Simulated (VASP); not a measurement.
A calculation with VASP 6.6.1 of SrAlSi (native input, structure from a POSCAR):

The input INCAR:

```
ALGO = Fast ; EDIFF = 1E-6
ENCUT = 550 ; GGA = RP
ISIF = 2 ; ISMEAR = 0
LASPH = T ; LCHARG = F
LREAL = F ; LWAVE = F
NBANDS = 16 ; NELM = 60
PREC = Accurate ; SIGMA = 0.05
```

KPOINTS

```
k-points
0
Gamma
  7 7 6
```

File POSCAR:

```
SrAlSi
1.0
    4.2497802178      0.0000000000      0.0000000000
   -2.1248901089      3.6804176291      0.0000000000
    0.0000000000      0.0000000000      4.7794960900
Sr Si Al
1 1 1
Cartesian
    0.0000000000      0.0000000000      0.0000000000
   -0.0000000002      2.4536117529      2.3897480450
    2.1248901091      1.2268058762      2.3897480450
```

Potentials or basis: VASP PAW PBE potentials, release 64 (Sr_sv_GW, Si_GW, Al_GW).

The run is started by

```sh
$ cat potpaw_PBE.64/Sr_sv_GW/POTCAR potpaw_PBE.64/Si_GW/POTCAR potpaw_PBE.64/Al_GW/POTCAR > POTCAR
$ mpirun -np 1 vasp_std > vasp.out
```

Measurements of this composition are mostly on another form, of space group No. 191.

Q: Write the same calculation in another form: ASE script, Cartesian positions.

A: As run:

The input run.py:

```python
from ase.calculators.vasp import Vasp
from ase.dft.bandgap import bandgap
from ase.io import read

atoms = read('SrAlSi.xyz')
calc = Vasp(
    directory='calc',
    xc='rpbe',
    pp='PBE',
    setups='gw',
    prec='Accurate',
    encut=550,
    ediff=1e-06,
    ismear=0,
    sigma=0.05,
    lreal=False,
    lasph=True,
    nelm=80,
    algo='Normal',
    isif=2,
    lwave=False,
    lcharg=False,
    kpts=[7, 7, 6],
    gamma=True,
    nbands=16,
)
atoms.calc = calc

print('energy (eV):', atoms.get_potential_energy())
print('free energy (eV):', atoms.get_potential_energy(force_consistent=True))
print('forces (eV/A):')
print(atoms.get_forces())
print('stress (eV/A^3, Voigt):', atoms.get_stress())
print('Fermi level (eV):', calc.get_fermi_level())
gap, top, bottom = bandgap(calc)
print('band gap (eV):', gap, 'from (spin, k, band)', top, 'to', bottom)
```

The input SrAlSi.xyz:

```xyz
3
Lattice="4.2497802178 0.0000000000 0.0000000000 -2.1248901089 3.6804176291 0.0000000000 0.0000000000 0.0000000000 4.7794960900" Properties=species:S:1:pos:R:3 pbc="T T T"
Sr     0.0000000000      0.0000000000      0.0000000000
Si    -0.0000000002      2.4536117529      2.3897480450
Al     2.1248901091      1.2268058762      2.3897480450
```

Potentials or basis: VASP PAW PBE potentials, release 64 (Sr_sv_GW, Si_GW, Al_GW).

Launch:

```console
$ python run.py
```

Both were run:

|  | native input, structure from a POSCAR | ASE script, Cartesian positions |
| --- | --- | --- |
| Pressure | 1.8 GPa | 1.8 GPa |
| Band gap on the k mesh | none (metal or under the smearing width) | none (metal or under the smearing width) |

Keys that steer only the numerical path or the files written may differ.

Caveat: the PAW data sets were made with another functional, which shifts forces and pressure a little.

Time and hardware: of two timed runs behind this (RPBE single point; inputs of 3 atoms), the shorter needed 79 s of wall time and the longer 2.7 min, on one MPI rank of AMD EPYC 7R13 (Zen 3). The hosts were shared with other jobs.
